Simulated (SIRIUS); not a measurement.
# ZrO2 (Fm-3m) in SIRIUS: reference runs

How does ZrO2 come out in PBEsol? The cell is run as given and disturbed, and energy against volume gives the equilibrium volume and stiffness.

Everything below comes from runs of SIRIUS 7.12.0. Logs are shortened: lines on timing, memory, paths and dates and some standing lists are left out, and cuts for length are marked. The log counts tension as positive stress, the text compression.

**1. The structure**

It takes space group Fm-3m (No. 225, cubic). The conventional cell has a = 5.090 Å, b = 5.090 Å, c = 5.090 Å, α = 90.00°, β = 90.00°, γ = 90.00°. Zr (site symmetry m-3m) is surrounded by 8 O at 2.20 Å. O (site symmetry -43m) is surrounded by 4 Zr at 2.20 Å.

Measurements of this composition are mostly on another form, of space group No. 14.

**2. Single point, PBEsol**

Input file sirius.json:

```json
{
  "control": {
    "processing_unit": "cpu",
    "verbosity": 2,
    "num_bands_to_print": 20,
    "print_forces": true,
    "print_stress": true
  },
  "parameters": {
    "electronic_structure_method": "pseudopotential",
    "xc_functionals": ["XC_GGA_X_PBE_SOL", "XC_GGA_C_PBE_SOL"],
    "gk_cutoff": 9.2,
    "pw_cutoff": 18.4,
    "ngridk": [9, 9, 9],
    "shiftk": [0, 0, 0],
    "smearing": "fermi_dirac",
    "smearing_width": 0.0018374661,
    "num_bands": 20,
    "num_mag_dims": 0,
    "num_dft_iter": 100,
    "energy_tol": 1e-08,
    "density_tol": 1e-06
  },
  "iterative_solver": {
    "type": "davidson",
    "min_tolerance": 1e-10
  },
  "mixer": {
    "type": "anderson",
    "beta": 0.7,
    "max_history": 8
  },
  "settings": {
    "tol_ne": 1e-10,
    "pseudo_grid_cutoff": 6.5
  },
  "unit_cell": {
    "lattice_vectors": [
      [0.0, 4.809490381222, 4.809490381222],
      [4.809490381222, 0.0, 4.809490381222],
      [4.809490381222, 4.809490381222, 0.0]
    ],
    "atom_coordinate_units": "lattice",
    "atom_types": ["Zr", "O"],
    "atom_files": {
      "Zr": "Zr.json",
      "O": "O.json"
    },
    "atoms": {
      "Zr": [
        [0.0, 0.0, 0.0]
      ],
      "O": [
        [0.75, 0.75, 0.75],
        [0.25, 0.25, 0.25]
      ]
    }
  }
}
```

Potentials or basis: PseudoDojo 0.4.1 PBEsol standard (scalar relativistic).

Command:

```
$ upf_to_json Zr.upf
$ upf_to_json O.upf
$ OMP_NUM_THREADS=1 sirius.scf --input=sirius.json --output=out.json --task=0
```

The log of the run:

```text
[info] SIRIUS version : 7.12.0
[info] number of MPI ranks           : 1
[info] MPI grid                      : 1 1
[info] maximum number of OMP threads : 1
[fft] FFT context for density and potential
[fft] =====================================
[fft]   comm size                             : 1
[fft]   plane wave cutoff                     : 18.4
[fft]   grid size                             : 45 45 45   total : 91125
[fft]   grid limits                           : -22 22   -22 22   -22 22
[fft]   number of G-vectors within the cutoff : 11705
[fft]   local number of G-vectors             : 11705
[fft]   number of G-shells                    : 651
[fft] FFT context for coarse grid
[fft] =====================================
[fft]   comm size                             : 1
[fft]   plane wave cutoff                     : 18.4
[fft]   grid size                             : 45 45 45   total : 91125
[fft]   grid limits                           : -22 22   -22 22   -22 22
[fft]   number of G-vectors within the cutoff : 11705
[fft]   local number of G-vectors             : 11705
[fft]   number of G-shells                    : 651
[unit cell] lattice vectors
[unit cell]   a1 :       0.0000000000      4.8094903812      4.8094903812
[unit cell]   a2 :       4.8094903812      0.0000000000      4.8094903812
[unit cell]   a3 :       4.8094903812      4.8094903812      0.0000000000
[unit cell] reciprocal lattice vectors
[unit cell]   b1 :      -0.6532069730      0.6532069730      0.6532069730
[unit cell]   b2 :       0.6532069730     -0.6532069730      0.6532069730
[unit cell]   b3 :       0.6532069730      0.6532069730     -0.6532069730
[unit cell] unit cell volume :       222.49854595 [a.u.^3]
[unit cell] 1/sqrt(omega)    :         0.06704037
[unit cell] MT volume        :         0.00000000 ( 0.00%)
[unit cell] IT volume        :       222.49854595 (100.00%)
[unit cell] number of atom types : 2
[unit cell] type id : 0 symbol : Zr mt_radius :  16.030000 num_atoms : 1
[unit cell] type id : 1 symbol :  O mt_radius :   9.350000 num_atoms : 2
[unit cell] total number of atoms : 3
[unit cell] number of symmetry classes : 2
[unit cell] number of PAW atoms : 0
[unit cell] atom id  type id  class id             position                      vector_field
[unit cell] ------------------------------------------------------------------------------------------
[unit cell]      0        0        0      0.00000   0.00000   0.00000      0.00000   0.00000   0.00000
[unit cell]      1        1        1      0.75000   0.75000   0.75000      0.00000   0.00000   0.00000
[... 336 lines left out ...]
[find] Free energy (E-TS)             :     -83.78690572 (Ha),    -167.57381143 (Ry)
[find] band gap (eV)                  :       3.34445677
[find] Efermi                         :       0.52019986
[find] iteration : 12, RMS (target) : 8.9853e-07 (1.0000e-06) , energy difference (target) : -1.3756e-11 (1.0000e-08)
[find] bands are converged : true
[find] iterative solver converged : false
[find] converged after 13 SCF iterations!
[find] Charges and magnetic moments
[find] --------------------------------------------------------------------------------
[find] total charge          : 24.000000
[find] Energy
[find] --------------------------------------------------------------------------------
[find] valence_eval_sum               :      -2.26049471
[find] <rho|V^{XC}>                   :     -17.67554561
[find] <rho|E^{XC}>                   :     -18.27832189
[find] <mag|B^{XC}>                   :       0.00000000
[find] <rho|V^{H}>                    :      26.72395123
[find] one-electron contribution      :     -11.30890033 (Ha),     -22.61780066 (Ry)
[find] hartree contribution           :      13.36197561
[find] xc contribution                :     -18.27832189
[find] ewald contribution             :     -67.56165581
[find] PAW contribution               :       0.00000000
[find] smearing (-TS)                 :      -0.00000000
[find] SCF correction                 :      -0.00000330
[find] Total energy                   :     -83.78690572 (Ha),    -167.57381143 (Ry)
[find] Free energy (E-TS)             :     -83.78690572 (Ha),    -167.57381143 (Ry)
[find] band gap (eV)                  :       3.34445677
[find] Efermi                         :       0.52019986
[ground_state] === stress tensor components [kbar] ===
[ground_state] === stress_kin ===
[ground_state] -32126.913269    0.000000    0.000000
[ground_state]     0.000000-32126.913269    0.000000
[ground_state]     0.000000    0.000000-32126.913269
[ground_state] === stress_har ===
[ground_state] -5889.519290    0.000000   -0.000000
[ground_state]     0.000000-5889.519290    0.000000
[ground_state]    -0.000000    0.000000-5889.519290
[ground_state] === stress_ewald ===
[ground_state] 29778.955351    0.000000    0.000000
[ground_state]     0.00000029778.955351    0.000000
[ground_state]     0.000000    0.00000029778.955351
[ground_state] === stress_vloc ===
[ground_state]  5091.145482    0.000000   -0.000000
[ground_state]     0.000000 5091.145482    0.000000
[ground_state]    -0.000000    0.000000 5091.145482
[ground_state] === stress_xc ===
[ground_state]  -695.222407    0.000000   -0.000000
[ground_state]     0.000000 -695.222407    0.000000
[ground_state]    -0.000000    0.000000 -695.222407
[ground_state] === stress_core ===
[ground_state]  7363.632857    0.000000    0.000000
[ground_state]     0.000000 7363.632857    0.000000
[ground_state]     0.000000    0.000000 7363.632857
[ground_state] === stress_nonloc ===
[ground_state] -3480.691473    0.000000   -0.000000
[ground_state]     0.000000-3480.691473    0.000000
[ground_state]    -0.000000    0.000000-3480.691473
[ground_state] === stress_us_nl ===
[ground_state] -3480.691473    0.000000   -0.000000
[ground_state]     0.000000-3480.691473    0.000000
[ground_state]    -0.000000    0.000000-3480.691473
[ground_state] === stress_total ===
[ground_state]    41.387251    0.000000   -0.000000
[ground_state]     0.000000   41.387251    0.000000
[ground_state]    -0.000000    0.000000   41.387251
[ground_state] ==== total Forces in Ha/bohr =====
[ground_state] atom:    0, force:       0.0000000      0.0000000      0.0000000
[ground_state] atom:    1, force:       0.0000000     -0.0000000      0.0000000
[ground_state] atom:    2, force:      -0.0000000      0.0000000      0.0000000
[ground_state] ==== ultrasoft contribution from Qij =====
[ground_state] atom:    0, force:       0.0000000      0.0000000      0.0000000
[ground_state] atom:    1, force:       0.0000000      0.0000000      0.0000000
[ground_state] atom:    2, force:       0.0000000      0.0000000      0.0000000
[ground_state] ==== non-local contribution from Beta-projector =====
[ground_state] atom:    0, force:       0.0000000      0.0000000      0.0000000
[ground_state] atom:    1, force:       0.0000000      0.0000000      0.0000000
[ground_state] atom:    2, force:      -0.0000000      0.0000000      0.0000000
[ground_state] ==== contribution from local potential =====
[ground_state] atom:    0, force:       0.0000000      0.0000000      0.0000000
[ground_state] atom:    1, force:       0.0000000      0.0000000      0.0000000
[ground_state] atom:    2, force:       0.0000000      0.0000000      0.0000000
[ground_state] ==== contribution from core density =====
[ground_state] atom:    0, force:       0.0000000      0.0000000      0.0000000
[ground_state] atom:    1, force:       0.0000000      0.0000000      0.0000000
[ground_state] atom:    2, force:       0.0000000      0.0000000      0.0000000
[ground_state] ==== Ewald forces from ions =====
[ground_state] atom:    0, force:       0.0000000      0.0000000      0.0000000
[ground_state] atom:    1, force:       0.0000000      0.0000000      0.0000000
[ground_state] atom:    2, force:       0.0000000      0.0000000      0.0000000
[~DFT_ground_state] local op. applied: 20169
[~DFT_ground_state] evp. work count: 4179.43
[~DFT_ground_state] number of iterative solver steps: 992
```

It took 23 s on 1 thread of AMD EPYC 9R45 (Zen 5), shared host; peak memory 0.3 GiB.

Results:

| Item | Value |
| --- | --- |
| Free energy | -2279.9579 eV |
| Pressure | -4.1 GPa |
| Band gap on the k mesh | 3.34 eV |

Caveat: an odd mesh through Γ misses points on the zone boundary, where band edges often lie. Expect the measured gap to be larger: semilocal functionals such as PBEsol lack the derivative discontinuity.

**3. Single point, PBEsol, 10.33 Å³/atom (volume scaled by 0.94)**

sirius.json: that of step 2 with these lines changed.

```diff
@@ -38,5 +38,5 @@
     "lattice_vectors": [
-      [0.0, 4.809490381222, 4.809490381222],
-      [4.809490381222, 0.0, 4.809490381222],
-      [4.809490381222, 4.809490381222, 0.0]
+      [0.0, 4.711309967498, 4.711309967498],
+      [4.711309967498, 0.0, 4.711309967498],
+      [4.711309967498, 4.711309967498, 0.0]
     ],
```

Potentials or basis: PseudoDojo 0.4.1 PBEsol standard (scalar relativistic).

Command:

```
$ upf_to_json Zr.upf
$ upf_to_json O.upf
$ OMP_NUM_THREADS=1 sirius.scf --input=sirius.json --output=out.json --task=0
```

It took 24 s on 1 thread of AMD EPYC 9R45 (Zen 5), shared host; peak memory 0.29 GiB.

Results (log left out):

- Free energy: -2279.9105 eV
- Pressure: 12.6 GPa
- Band gap on the k mesh: 3.51 eV

Caveat: an odd mesh through Γ misses points on the zone boundary, where band edges often lie.

**4. Single point, PBEsol, 10.55 Å³/atom (volume scaled by 0.96)**

sirius.json: that of step 3 with these lines changed.

```diff
@@ -38,5 +38,5 @@
     "lattice_vectors": [
-      [0.0, 4.711309967498, 4.711309967498],
-      [4.711309967498, 0.0, 4.711309967498],
-      [4.711309967498, 4.711309967498, 0.0]
+      [0.0, 4.744489299748, 4.744489299748],
+      [4.744489299748, 0.0, 4.744489299748],
+      [4.744489299748, 4.744489299748, 0.0]
     ],
```

Command:

```
$ upf_to_json Zr.upf
$ upf_to_json O.upf
$ OMP_NUM_THREADS=1 sirius.scf --input=sirius.json --output=out.json --task=0
```

It took 24 s on 1 thread of AMD EPYC 9R45 (Zen 5), shared host; peak memory 0.3 GiB.

The run converged. Its results:

| Quantity | Value |
| --- | --- |
| Free energy | -2279.9496 eV |
| Pressure | 6.4 GPa |
| Band gap on the k mesh | 3.45 eV |

Caveat: an odd mesh through Γ misses points on the zone boundary, where band edges often lie.

**5. Single point, PBEsol, 10.77 Å³/atom (volume scaled by 0.98)**

sirius.json: that of step 4 with these lines changed.

```diff
@@ -38,5 +38,5 @@
     "lattice_vectors": [
-      [0.0, 4.744489299748, 4.744489299748],
-      [4.744489299748, 0.0, 4.744489299748],
-      [4.744489299748, 4.744489299748, 0.0]
+      [0.0, 4.77721094978, 4.77721094978],
+      [4.77721094978, 0.0, 4.77721094978],
+      [4.77721094978, 4.77721094978, 0.0]
     ],
```

Command:

```
$ upf_to_json Zr.upf
$ upf_to_json O.upf
$ OMP_NUM_THREADS=1 sirius.scf --input=sirius.json --output=out.json --task=0
```

Run time: 22 s. Hardware: 1 thread of AMD EPYC 9R45 (Zen 5), shared host; peak memory 0.31 GiB.

The run converged. Its results:

- Free energy: -2279.9646 eV
- Pressure: 0.9 GPa
- Band gap on the k mesh: 3.40 eV

Caveat: an odd mesh through Γ misses points on the zone boundary, where band edges often lie.

**6. Single point, PBEsol, 11.21 Å³/atom (volume scaled by 1.02)**

sirius.json: that of step 5 with these lines changed.

```diff
@@ -38,5 +38,5 @@
     "lattice_vectors": [
-      [0.0, 4.77721094978, 4.77721094978],
-      [4.77721094978, 0.0, 4.77721094978],
-      [4.77721094978, 4.77721094978, 0.0]
+      [0.0, 4.841342239074, 4.841342239074],
+      [4.841342239074, 0.0, 4.841342239074],
+      [4.841342239074, 4.841342239074, 0.0]
     ],
```

Potentials or basis: PseudoDojo 0.4.1 PBEsol standard (scalar relativistic).

Command:

```
$ upf_to_json Zr.upf
$ upf_to_json O.upf
$ OMP_NUM_THREADS=1 sirius.scf --input=sirius.json --output=out.json --task=0
```

Wall time 24 s (1 thread of AMD EPYC 9R45 (Zen 5), shared host); peak memory 0.32 GiB.

The run converged. Its results:

```yaml
Free_energy: -2279.9315 eV
Pressure: -8.6 GPa
Band_gap_on_the_k_mesh: 3.29 eV
```

Caveat: an odd mesh through Γ misses points on the zone boundary, where band edges often lie.

**7. Single point, PBEsol, 11.43 Å³/atom (volume scaled by 1.04)**

sirius.json: that of step 6 with these lines changed.

```diff
@@ -38,5 +38,5 @@
     "lattice_vectors": [
-      [0.0, 4.841342239074, 4.841342239074],
-      [4.841342239074, 0.0, 4.841342239074],
-      [4.841342239074, 4.841342239074, 0.0]
+      [0.0, 4.872780407342, 4.872780407342],
+      [4.872780407342, 0.0, 4.872780407342],
+      [4.872780407342, 4.872780407342, 0.0]
     ],
```

Command:

```
$ upf_to_json Zr.upf
$ upf_to_json O.upf
$ OMP_NUM_THREADS=1 sirius.scf --input=sirius.json --output=out.json --task=0
```

Run time: 24 s. Hardware: 1 thread of AMD EPYC 9R45 (Zen 5), shared host; peak memory 0.32 GiB.

It converged, with:

```
Free energy            : -2279.8877 eV
Pressure               : -12.7 GPa
Band gap on the k mesh : 3.24 eV
```

Caveat: an odd mesh through Γ misses points on the zone boundary, where band edges often lie.

**8. Single point, PBEsol, 11.65 Å³/atom (volume scaled by 1.06)**

sirius.json: that of step 7 with these lines changed.

```diff
@@ -38,5 +38,5 @@
     "lattice_vectors": [
-      [0.0, 4.872780407342, 4.872780407342],
-      [4.872780407342, 0.0, 4.872780407342],
-      [4.872780407342, 4.872780407342, 0.0]
+      [0.0, 4.903818061953, 4.903818061953],
+      [4.903818061953, 0.0, 4.903818061953],
+      [4.903818061953, 4.903818061953, 0.0]
     ],
```

Command:

```
$ upf_to_json Zr.upf
$ upf_to_json O.upf
$ OMP_NUM_THREADS=1 sirius.scf --input=sirius.json --output=out.json --task=0
```

Wall time 24 s (1 thread of AMD EPYC 9R45 (Zen 5), shared host); peak memory 0.32 GiB.

It converged, with:

```yaml
Free_energy: -2279.8280 eV
Pressure: -16.3 GPa
Band_gap_on_the_k_mesh: 3.18 eV
```

Caveat: an odd mesh through Γ misses points on the zone boundary, where band edges often lie.

**9. Equation of state, PBEsol**

Potentials or basis: PseudoDojo 0.4.1 PBEsol standard (scalar relativistic).

No new run: the results of the series are fitted here.

What came out:

* Equilibrium volume: 10.81 Å³/atom
* Bulk modulus: 255 GPa
* Pressure derivative of the bulk modulus: 4.2

Energy against volume, from the lowest point:
```csv
volume (Å³/atom),energy (meV/atom)
10.331,18.04
10.551,4.99
10.770,0.00
10.990,2.25
11.210,11.02
11.430,25.65
11.650,45.55
```

(Continued in part 2 of 2.)
